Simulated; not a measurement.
## Ga vacancy in GaP

Method: DFT PBE, scalar-relativistic, plane waves, PAW. Run with 420 eV cutoff, 2×2×2 k-mesh, shifted by half a step, Gaussian smearing of 0.01 eV, collinear spin.

Host crystal, relaxed:

```yaml
crystal:
  lattice:
    - [3.88110, 0.00000, 0.00000]
    - [-1.94055, 3.36113, 0.00000]
    - [0.00000, 0.00000, 6.39383]
  atoms:
    - { symbol: Ga, position: [0.66667, 0.33333, 0.49995] }
    - { symbol: Ga, position: [0.33333, 0.66667, 0.99995] }
    - { symbol: P, position: [0.66667, 0.33333, 0.87405] }
    - { symbol: P, position: [0.33333, 0.66667, 0.37405] }
```

Supercell of 48 atoms, rows in host cell vectors: -2 0 -1; 2 2 -1; 0 -2 -1. Atoms relax at the host's cell, keeping the symmetry that the supercell leaves at the site. The cell is small, so energies carry finite-size errors of tenths of an eV. The host's Kohn–Sham gap is 1.29 eV. Atoms are taken from and returned to the elements' standard states. Charged cells are corrected for image charges with the computed static dielectric tensor (mean 12.4) and aligned with the host's potential at far atoms (alignment terms reach 0.52 eV). No band-filling term is added, and the Fermi level counts from the host's valence band top.

Starting moments were lost in some runs.

Defect: Ga vacancy set at (0.667, 0.333, 0.500) of the host cell. Before relaxation its nearest neighbours are 3 P at 2.38 Å, 1 P at 2.39 Å.

```tsv
charge	E_f at the valence band top (eV)	over the neutral state (eV)	moment (μB)	largest move (Å)	atoms near the site
0	4.29	0.00	1.00	0.17	3 P at 2.21 Å, 1 P at 2.24 Å
-1	4.40	0.11	1.99	0.16	4 P at 2.23 Å
-2	4.84	0.54	0.00	0.20	1 P at 2.19 Å, 3 P at 2.20 Å
```

Among the charges computed the stable one is 0 at the valence band top, changing to -1 at 0.11 eV, changing to -2 at 0.43 eV. In charge 0, -2 the cell has partly filled bands: a level of the defect may be part filled, the carrier may sit in the host's bands, or levels may cross between the k points, so transitions that involve it are doubtful.

Timing: 6 of the runs behind this (inputs of 4 to 48 atoms) took 5.6 s to 5.7 min of wall time each (median 2.3 min), on 1 to 4 threads of Arm Neoverse V2 or Intel Xeon 6975P-C (Granite Rapids), where recorded. Among them: PBE single point (48 atoms), 14 s on 4 threads; PBE relaxation (3 runs, 47 atoms), 4 to 5.7 min each on 4 threads. Launch command of the longest: `dft run input.yaml --threads 4 --pin off --max-ram 6144MiB --backend cpu --events-out ev --progress --plain --runs-dir out`. This isn't a like-for-like benchmark. Some machines were shared with other jobs. The program was a development build.
